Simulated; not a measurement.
# InSb: frozen-core PAW against all-electron methods

```xyz
2
Lattice="-0.0324 3.2229 3.2229 3.2229 -0.0324 3.2229 3.2229 3.2229 -0.0324" Properties=species:S:1:pos:R:3 pbc="T T T"
In    0.0000    0.0000    0.0000
Sb    4.8101    4.8101    4.8101
```

Atoms are numbered in the order listed.

The cell is COD entry 9008853, as deposited and not checked against the literature; nothing was relaxed. The listed cell was then made from it by scaling, straining or moving an atom.

No spin–orbit coupling, which matters for the heavy atoms here.

All numbers are computed: DFT, PBE, PAW with the program's default frozen-core files, scalar-relativistic; DFT, PBE, all-electron PAW with datasets made for the crystal, scalar-relativistic; DFT, PBE, all-electron LAPW, scalar-relativistic.

For PAW: a Γ-centred 10×10×10 k mesh, Fermi–Dirac smearing of 0.03 eV, cutoff 420 eV, no spin polarisation. The crystal-made all-electron datasets (AE datasets) take a cutoff of 240 eV at this cell. LAPW targets a basis error of 0.25 meV/atom. The runs share mesh, smearing and spin set-up. Plane-wave (PAW) pressures include the program's estimate of the Pulay term.

Stress and pressure are positive in compression.

The change that made this cell: equal xy, yz and zx engineering shear strains of -1 %.

No spin–orbit coupling: at heavy atoms the gradients can be off by tens of per cent for that reason.

In a metal, gradients converge slowly with the k mesh: the values move by tens of per cent from one mesh to another, at times in sign, so only the comparison on one mesh counts.

```json
{"quantity": "pressure (GPa)", "PAW": "3.17", "AE datasets": "3.17", "LAPW": "3.17"}
{"quantity": "stress yz (GPa)", "PAW": "0.52", "AE datasets": "0.52", "LAPW": "0.52"}
{"quantity": "stress xz (GPa)", "PAW": "0.52", "AE datasets": "0.52", "LAPW": "0.52"}
{"quantity": "stress xy (GPa)", "PAW": "0.52", "AE datasets": "0.52", "LAPW": "0.52"}
{"quantity": "force on In1, y (eV/Å)", "PAW": "0.091", "AE datasets": "0.091", "LAPW": "0.091"}
{"quantity": "force on Sb2, y (eV/Å)", "PAW": "-0.091", "AE datasets": "-0.091", "LAPW": "-0.091"}
{"quantity": "field gradient Vzz at In1 (10²¹ V/m²)", "PAW": "-1.37", "AE datasets": "-1.36", "LAPW": "–"}
{"quantity": "field gradient Vzz at Sb2 (10²¹ V/m²)", "PAW": "-1.06", "AE datasets": "-1.06", "LAPW": "–"}
```

PAW's pressure differs from the LAPW value by about 0.01 GPa or less. Datasets made for the crystal and LAPW share parts of one code, so their agreement isn't an independent check.

Time and hardware: 3 timed runs behind this (inputs of 2 atoms) took 18 s to 2 min of wall time each, on one thread of Arm Neoverse V2. Launch command: `dft run input.yaml --threads 1 --pin off --max-ram 3072MiB --backend cpu --events-out ev --progress --plain --runs-dir out`. The hosts were shared, so the times are rough. The program was a development build.
